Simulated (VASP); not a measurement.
# N (P6_3/mmc) in VASP: further runs

One crystal, N, is run at these levels: PBE, LDA; tasks: single point.

All numbers are computed with VASP 6.6.1; they aren't measurements. Logs are shortened: lines on timing, memory, paths and dates and some standing lists are left out, and cuts for length are marked.

**1. Starting point**

Symmetry: P6_3/mmc, No. 194, hexagonal system. The conventional cell has a = 2.519 Å, b = 2.519 Å, c = 2.446 Å, α = 90.00°, β = 90.00°, γ = 120.00°. N (site symmetry -6m2) is surrounded by 6 N at 1.90 Å.

The real solid is made of molecules; this cell is a model form.

**2. Single point, PBE**

Contents of INCAR:

```
SYSTEM = N
ALGO = Normal
EDIFF = 1E-6
ENCUT = 350
GGA = PE
ISIF = 2
ISMEAR = 0
LASPH = .True.
LCHARG = .False.
LREAL = .False.
LWAVE = .False.
NBANDS = 12
NELM = 100
PREC = Accurate
SIGMA = 0.02
```

Contents of KPOINTS:

```
k-points
0
Gamma
  6 6 5
  0 0 0
```

Contents of POSCAR:

```
N
1.0
    2.5194737886      0.0000000000      0.0000000000
   -1.2597368943      2.1819283051      0.0000000000
    0.0000000000      0.0000000000      2.4460020000
N
2
Direct
    0.3333333333      0.6666666667      0.7500000000
    0.6666666667      0.3333333333      0.2500000000
```

Potentials or basis: VASP PAW PBE potentials, release 64 (N_GW).

The run is started by

```
cat potpaw_PBE.64/N_GW/POTCAR > POTCAR
mpirun -np 1 vasp_std > vasp.out
```

OUTCAR:

```text
SYSTEM = N
   EDIFF = 1E-6
   ENCUT = 350
   GGA = PE
   ISIF = 2
   ISMEAR = 0
   LASPH = .True.
   LREAL = .False.
   NELM = 100
   PREC = Accurate

 ion  position               nearest neighbor table
   1  0.333  0.667  0.750-
   2  0.667  0.333  0.250-

  LATTYP: Found a hexagonal cell.
 ALAT       =     2.5194737886
 C/A-ratio  =     0.9708384390

  Lattice vectors:

 A1 = (   2.5194737886,   0.0000000000,   0.0000000000)
 A2 = (  -1.2597368943,   2.1819283051,   0.0000000000)
 A3 = (   0.0000000000,   0.0000000000,   2.4460020000)

Analysis of symmetry for initial positions (statically):
=====================================================================
 Subroutine PRICEL returns:
 Original cell was already a primitive cell.

 Routine SETGRP: Setting up the symmetry group for a
 hexagonal supercell.

 Subroutine GETGRP returns: Found 24 space group operations
 (whereof 12 operations were pure point group operations)
 out of a pool of 24 trial point group operations.

The static configuration has the point symmetry D_3d.
 The point group associated with its full space group is D_6h.

Analysis of symmetry for dynamics (positions and initial velocities):
=====================================================================
 Subroutine PRICEL returns:
 Original cell was already a primitive cell.

 Routine SETGRP: Setting up the symmetry group for a
 hexagonal supercell.

 Subroutine GETGRP returns: Found 24 space group operations
 (whereof 12 operations were pure point group operations)
 out of a pool of 24 trial point group operations.

The dynamic configuration has the point symmetry D_3d.
 The point group associated with its full space group is D_6h.

 Subroutine INISYM returns: Found 24 space group operations
 (whereof 12 operations are pure point group operations),
 and found     1 'primitive' translations

----------------------------------------------------------------------------------------

                                     Primitive cell

  volume of cell :      13.4464

  direct lattice vectors                    reciprocal lattice vectors
     2.519473789  0.000000000  0.000000000     0.396908277  0.229155100  0.000000000
    -1.259736894  2.181928305  0.000000000     0.000000000  0.458310201  0.000000000
     0.000000000  0.000000000  2.446002000     0.000000000  0.000000000  0.408830410

  length of vectors
     2.519473789  2.519473789  2.446002000     0.458310201  0.458310201  0.408830410

  position of ions in fractional coordinates (direct lattice)
     0.333333333  0.666666667  0.750000000
     0.666666667  0.333333333  0.250000000

  ion indices of the primitive-cell ions
   primitive index   ion index
                 1           1
                 2           2

----------------------------------------------------------------------------------------

 KPOINTS: k-points

Automatic generation of k-mesh.
 Grid dimensions read from file:
 generate k-points for:    6    6    5

 Generating k-lattice:

  Cartesian coordinates                     Fractional coordinates (reciprocal lattice)
     0.066151379  0.038192517  0.000000000     0.166666667  0.000000000  0.000000000
     0.000000000  0.076385033  0.000000000     0.000000000  0.166666667  0.000000000
     0.000000000  0.000000000  0.081766082     0.000000000  0.000000000  0.200000000

  Length of vectors
     0.076385033  0.076385033  0.081766082

  Shift w.r.t. Gamma in fractional coordinates (k-lattice)
     0.000000000  0.000000000  0.000000000

 Subroutine IBZKPT returns following result:
 ===========================================

 Found     21 irreducible k-points:

 Following reciprocal coordinates:
            Coordinates               Weight
  0.000000  0.000000  0.000000      1.000000
  0.166667  0.000000  0.000000      6.000000
  0.333333 -0.000000  0.000000      6.000000
  0.500000 -0.000000  0.000000      3.000000
  0.166667  0.166667  0.000000      6.000000
  0.333333  0.166667  0.000000     12.000000
[... 13 lines left out ...]
  0.333333  0.166667  0.400000     24.000000
  0.333333  0.333333  0.400000      4.000000
   k-points           NKPTS =     21   k-points in BZ     NKDIM =     21   number of bands    NBANDS=     12
   number of dos      NEDOS =    301   number of ions     NIONS =      2
   total plane-waves  NPLWV =   4096
   dimension x,y,z NGX =    16 NGY =   16 NGZ =   16
   dimension x,y,z NGXF=    32 NGYF=   32 NGZF=   32
   ions per type =               2
   NGX,Y,Z   is equivalent  to a cutoff of  10.56, 10.56, 10.87 a.u.
   NGXF,Y,Z  is equivalent  to a cutoff of  21.12, 21.12, 21.75 a.u.
 SYSTEM =  N
   PREC   = accura    normal or accurate (medium, high low for compatibility)
   ISTART =      0    job   : 0-new  1-cont  2-samecut
   ICHARG =      2    charge: 1-file 2-atom 10-const
   ISPIN  =      1    spin polarized calculation?
   LNONCOLLINEAR =      F non collinear calculations
   LSORBIT =      F    spin-orbit coupling
   LASPH  =      T    aspherical Exc in radial PAW
   ENCUT  =  350.0 eV  25.72 Ry    5.07 a.u.   3.84  3.84  3.73*2*pi/ulx,y,z
   NELM   =    100;   NELMIN=  2; NELMDL= -5     # of ELM steps
   EDIFF  = 0.1E-05   stopping-criterion for ELM
   LREAL  =      F    real-space projection
   EDIFFG = 0.1E-04   stopping-criterion for IOM
   NSW    =      0    number of steps for IOM
   IBRION =     -1    ionic relax: 0-MD 1-quasi-New 2-CG
   NFREE  =      0    steps in history (QN), initial steepest desc. (CG)
   ISIF   =      2    stress and relaxation
   ISYM   =      2    0-nonsym 1-usesym 2-fastsym
   POTIM  = 0.5000    time-step for ionic-motion
   TEBEG  =    0.0;   TEEND  =   0.0 temperature during run
   PSTRESS=    0.0 pullay stress
   NELECT =      10.0000    total number of electrons
   NUPDOWN=      -1.0000    fix difference up-down
   EMIN   =  10.00;   EMAX   =-10.00  energy-range for DOS
   EFERMI =   0.00;   METHOD = LEGACY
   ISMEAR =     0;   SIGMA  =   0.02  broadening in eV -4-tet -1-fermi 0-gaus
   EFERMI_NEDOS =   21; number of points for ismear=-14 and -15
   IALGO  =     38    algorithm
   IMIX   =      4    mixing-type and parameters
     AMIX     =   0.40;   BMIX     =  1.00
     AMIX_MAG =   1.60;   BMIX_MAG =  1.00
  volume/ion in A,a.u.               =       6.72        45.37
  Fermi-wavevector in a.u.,A,eV,Ry     =   1.483221  2.802881 29.932052  2.199944
  Thomas-Fermi vector in A             =   2.596909
   LORBIT       =      0    0 simple, 1 ext, 2 COOP (PROOUT), +10 PAW based schemes
   GGA     = PE    functional components
   LHFCALC =     F    Hartree Fock is set to
   AEXX    =    0.0000 exact exchange contribution
   IVDW    =     0    specifies the selected vdW correction
   LEPSILON=     F    determine dielectric tensor
   LRPA    =     F    only Hartree local field effects (RPA)
 non-spin polarized calculation
 Gauss-broadening in eV      SIGMA  =   0.02
  energy-cutoff  :      350.00
  volume of cell :       13.45
 maximum number of plane-waves:       207
 NGX is ok and might be reduce to    16
   NGX =  7   NGY =  7   NGZ =  7

 number of electron      10.0000005 magnetization

 Free energy of the ion-electron system (eV)
  ---------------------------------------------------
  ext. energy  EPLUGINS =         0.00000000
  ---------------------------------------------------
  free energy    TOTEN  =        -9.31358437 eV

  energy without entropy =       -9.31333362  energy(sigma->0) =       -9.31345900

 E-fermi :   7.1947     XC(G=0): -13.0418

 val. band max:        7.1946608110   @ k =   0.3333   0.3333   0.0000
 cond. band min:       7.1946608128   @ k =   0.3333   0.3333   0.0000
 fundamental gap:      0.0000000018
 Fermi energy:         7.1946608118

 k-point     1 :       0.0000    0.0000    0.0000
  band No.  band energies     occupation
      1     -15.0680      2.00000
      2       1.2063      2.00000
      3       2.2390      2.00000
      4       4.6866      2.00000
      5       4.6866      2.00000
      6       9.9152      0.00000
      7       9.9152      0.00000
      8      13.2626      0.00000
      9      21.5945      0.00000
     10      25.1104      0.00000
     11      32.4069      0.00000
     12      32.4069      0.00000

 k-point     2 :       0.1667    0.0000    0.0000
  band No.  band energies     occupation
      1     -14.4042      2.00000
      2      -0.6913      2.00000
      3       2.7601      2.00000
      4       3.8047      2.00000
      5       4.7888      2.00000
      6       9.6706      0.00000
      7      10.7276      0.00000
      8      12.3542      0.00000
      9      22.9062      0.00000
     10      24.6933      0.00000
     11      33.5377      0.00000
     12      33.5567      0.00000

 k-point     3 :       0.3333   -0.0000    0.0000
  band No.  band energies     occupation
      1     -12.4961      2.00000
      2      -4.5869      2.00000
      3       2.5618      2.00000
      4       4.2776      2.00000
      5       4.8393      2.00000
      6       9.6141      0.00000
      7      10.3309      0.00000
      8      11.8115      0.00000
      9      21.7802      0.00000
     10      27.8201      0.00000
     11      34.6086      0.00000
     12      35.2409      0.00000
[... 241 lines left out ...]
 k-point    20 :       0.3333    0.1667    0.4000
  band No.  band energies     occupation
      1      -7.8998      2.00000
      2      -5.3930      2.00000
      3      -1.5215      2.00000
      4       0.7878      2.00000
      5       3.2147      2.00000
      6       6.5301      2.00000
      7      11.5811      0.00000
      8      12.6414      0.00000
      9      25.6886      0.00000
     10      28.0262      0.00000
     11      35.3367      0.00000
     12      38.0730      0.00000

 k-point    21 :       0.3333    0.3333    0.4000
  band No.  band energies     occupation
      1      -6.0944      2.00000
      2      -6.0944      2.00000
      3      -0.6060      2.00000
      4      -0.6060      2.00000
      5       1.4536      2.00000
      6       5.2268      2.00000
      7      12.8769      0.00000
      8      12.8769      0.00000
      9      26.4625      0.00000
     10      28.8585      0.00000
     11      37.0029      0.00000
     12      37.0029      0.00000

------------------------ aborting loop because EDIFF is reached ----------------------------------------

  FORCE on cell =-STRESS in cart. coord.  units (eV):
  Direction    XX          YY          ZZ          XY          YZ          ZX
  --------------------------------------------------------------------------------------
  -------------------------------------------------------------------------------------
  Total       -2.5253439     -2.5253439     -2.3123341      0.0000000      0.0000000      0.0000000
  in kB     -300.9012471   -300.9012471   -275.5205709      0.0000000      0.0000000      0.0000000
  external PRESSURE =    -292.4410217 kB  Pullay stress =       0.0000000 kB

 VOLUME and BASIS-vectors are now :
 -----------------------------------------------------------------------------
  energy-cutoff  :      350.00
  volume of cell :       13.45
      direct lattice vectors                 reciprocal lattice vectors
     2.519473789  0.000000000  0.000000000     0.396908277  0.229155100  0.000000000
    -1.259736894  2.181928305  0.000000000     0.000000000  0.458310201  0.000000000
     0.000000000  0.000000000  2.446002000     0.000000000  0.000000000  0.408830410

 POSITION                                       TOTAL-FORCE (eV/Angst)
 -----------------------------------------------------------------------------------
     -0.00000      1.45462      1.83450         0.000000     -0.000000      0.000000
      1.25974      0.72731      0.61150        -0.000000      0.000000      0.000000
 -----------------------------------------------------------------------------------
    total drift:                               -0.000000      0.000000      0.000000

  FREE ENERGIE OF THE ION-ELECTRON SYSTEM (eV)
  ---------------------------------------------------
  free  energy   TOTEN  =        -9.3135843714 eV

  energy  without entropy=       -9.3133336205  energy(sigma->0) =       -9.31345900
```

Wall time 3.2 s (1 thread of Intel Xeon 6975P-C (Granite Rapids), shared host); peak memory 0.1 GiB.

The run converged, but a check on its numbers failed (symmetry, net force, bounds or a known fault of this set-up), so they aren't taken as properties of the crystal.

Caveat: the k mesh is coarse (spacing up to 0.51 Å⁻¹), so the values aren't converged; the cutoff lies under the usual one of these potentials, so the numbers hold a large basis-set error; the pressure on the cell as given is tens of GPa.

**3. Single point, LDA**

Contents of INCAR:

```
SYSTEM = N
ALGO = Fast ; EDIFF = 1E-7
ENCUT = 550 ; GGA = CA
ISIF = 2 ; ISMEAR = 0
LASPH = .True. ; LCHARG = .False.
LREAL = .False. ; LWAVE = .False.
NBANDS = 12 ; NELM = 100
PREC = Accurate ; SIGMA = 0.02
```

Contents of KPOINTS:

```
k-points
0
Gamma
  12 12 11
  0 0 0
```

Contents of POSCAR:

```
N
2.5195
    0.999989596587      0.000000000000      0.000000000000
   -0.499994798293      0.866016394166      0.000000000000
    0.000000000000      0.000000000000      0.970828338956
N
2
Direct
    0.3333333333      0.6666666667      0.7500000000
    0.6666666667      0.3333333333      0.2500000000
```

Potentials or basis: VASP PAW LDA potentials, release 64 (N_GW).

The run is started by

```
cat potpaw_LDA.64/N_GW/POTCAR > POTCAR
mpirun -np 1 vasp_std > vasp.out
```

Wall time 14 s (1 thread of Intel Xeon Platinum 8488C (Sapphire Rapids), shared host); peak memory 0.12 GiB.

It converged, with:

```
Free energy            : -11.3862 eV
Pressure               : -7.0 GPa
Band gap on the k mesh : none (metal or under the smearing width)
```

Stress tensor (GPa, compression positive):
```
 -2.32   0.00   0.00
  0.00  -2.32   0.00
  0.00   0.00 -16.37
```

Levels at points of the mesh, in eV from the Fermi level:
| k point | band 3 | band 4 | band 5 | band 6 | band 7 | band 8 |
| --- | --- | --- | --- | --- | --- | --- |
| (0.00, 0.00, 0.00) | -4.87 | -2.40 | -2.40 | 2.76 | 2.76 | 6.04 |
| (0.50, 0.00, 0.00) | -5.05 | -2.16 | -1.58 | 1.63 | 2.71 | 5.03 |

**4. Single point, LDA**

Contents of run.py:

```python
from ase.calculators.vasp import Vasp
from ase.dft.bandgap import bandgap
from ase.io import read

atoms = read('N.xyz')
calc = Vasp(
    directory='calc',
    xc='lda',
    pp='LDA',
    setups='gw',
    prec='Accurate',
    encut=550,
    ediff=1e-07,
    ismear=0,
    sigma=0.02,
    lreal=False,
    lasph=True,
    nelm=100,
    algo='Fast',
    isif=2,
    lwave=False,
    lcharg=False,
    kpts=[12, 12, 11],
    gamma=True,
)
atoms.calc = calc

print('energy (eV):', atoms.get_potential_energy())
print('free energy (eV):', atoms.get_potential_energy(force_consistent=True))
print('forces (eV/A):')
print(atoms.get_forces())
print('stress (eV/A^3, Voigt):', atoms.get_stress())
print('Fermi level (eV):', calc.get_fermi_level())
gap, top, bottom = bandgap(calc)
print('band gap (eV):', gap, 'from (spin, k, band)', top, 'to', bottom)
```

Contents of N.xyz:

```xyz
2
Lattice="2.5194737886 0.0000000000 0.0000000000 -1.2597368943 2.1819283051 0.0000000000 0.0000000000 0.0000000000 2.4460020000" Properties=species:S:1:pos:R:3 pbc="T T T"
N     -0.0000000001      1.4546188701      1.8345015000
N      1.2597368944      0.7273094350      0.6115005000
```

The run is started by

```
python run.py
```

Wall time 16 s (1 thread of Intel Xeon Platinum 8488C (Sapphire Rapids), shared host); peak memory 0.11 GiB.

Results (log left out):

```yaml
Free_energy: -11.3862 eV
Pressure: -7.0 GPa
Band_gap_on_the_k_mesh: none (metal or under the smearing width)
```

Stress tensor (GPa, compression positive):
```
 -2.32   0.00   0.00
  0.00  -2.32   0.00
  0.00   0.00 -16.37
```

Levels at points of the mesh, in eV from the Fermi level:
```csv
k point,band 1,band 2,band 3,band 4,band 5,band 6,band 7,band 8,band 9
"(0.00, 0.00, 0.00)",-21.96,-5.37,-4.87,-2.40,-2.40,2.76,2.76,6.04,14.30
"(0.50, 0.00, 0.00)",-17.29,-14.40,-5.05,-2.16,-1.58,1.63,2.71,5.03,13.34
```
